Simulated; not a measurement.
## ThOs₂ (MgCu2-type structure)

**What was measured.** A cell as deposited of cubic ThOs2 (space group Fd-3m), temperature not stated, from the Crystallography Open Database (1972), has a = 7.703 Å and 19.04 Å³/atom.

Level of theory: DFT, PBE, scalar-relativistic, no spin polarisation; plane waves to 420 eV with PAW datasets, Γ-centred 8×8×8 mesh, 0.05 eV Gaussian smearing. The datasets are the program's generated set soft_2.

```cif
data_structure
_symmetry_space_group_name_H-M 'Fd-3m:1'
_symmetry_Int_Tables_number 227
_cell_length_a 7.7232
_cell_length_b 7.7232
_cell_length_c 7.7232
_cell_angle_alpha 90.000
_cell_angle_beta 90.000
_cell_angle_gamma 90.000
_cell_volume 460.67
loop_
_atom_site_label
_atom_site_type_symbol
_atom_site_symmetry_multiplicity
_atom_site_Wyckoff_symbol
_atom_site_fract_x
_atom_site_fract_y
_atom_site_fract_z
_atom_site_occupancy
Th1 Th 8 a 0.25000 0.25000 0.25000 1
Os1 Os 16 d 0.12500 0.62500 0.12500 1
```

The start was a prototype's sites filled with these elements; the Crystallography Open Database holds the compound in this structure.

The cell above was scaled in volume, its shape and atoms being fixed by the lattice's symmetry. Energies are counted from the cell above.

```json
{"V (Å³/atom)": "18.14", "ΔE (meV/atom)": "42.3", "P (GPa)": "13.5"}
{"V (Å³/atom)": "18.43", "ΔE (meV/atom)": "21.8", "P (GPa)": "9.4"}
{"V (Å³/atom)": "18.81", "ΔE (meV/atom)": "5.3", "P (GPa)": "4.5"}
{"V (Å³/atom)": "19.19", "ΔE (meV/atom)": "0.0", "P (GPa)": "0.0"}
{"V (Å³/atom)": "19.58", "ΔE (meV/atom)": "4.9", "P (GPa)": "-4.0"}
{"V (Å³/atom)": "19.96", "ΔE (meV/atom)": "18.9", "P (GPa)": "-7.6"}
{"V (Å³/atom)": "20.54", "ΔE (meV/atom)": "55.1", "P (GPa)": "-12.4"}
{"V (Å³/atom)": "21.11", "ΔE (meV/atom)": "107.0", "P (GPa)": "-16.4"}
```

What do the points give for the equilibrium volume, the bulk modulus and its pressure derivative (third-order Birch–Murnaghan)?

V0 = 19.19 Å³/atom, B0 = 211 GPa, B0′ = 4.3.

B0·V0 = 211.4 GPa × 19.19 Å³ = 25.33 eV/atom sets the scale: near the minimum ΔE ≈ ½ B0 V0 x², with x = V/V0 − 1, and a pressure of 2.1 GPa squeezes the volume by about 1 %. At the ends of the curve: x = −5.5 % predicts 38.3 meV/atom and the run gives 42.3; x = +10.0 % predicts 126.7 meV/atom and the run gives 107.0. The lopsidedness is anharmonic: atoms resist being pushed together more than being pulled apart.

**Comparison.** The computed cell (7.723 Å, 19.19 Å³/atom) differs from the database's by +0.8 % in volume, about +0.3 % in length. PBE usually overestimates volumes by a few per cent.

These numbers lack spin–orbit coupling. The run is a metal.

Run times: 8 of the runs behind this (PBE single point; inputs of 6 atoms) took 3 to 27 s of wall time each (median 3.4 s), on 4 threads of Arm Neoverse V1. Launch command: `dft run input.yaml --threads 4 --pin off --max-ram 8192MiB --backend cpu --events-out ev --progress --plain --runs-dir out`. The hosts were shared, and the program was a development build.
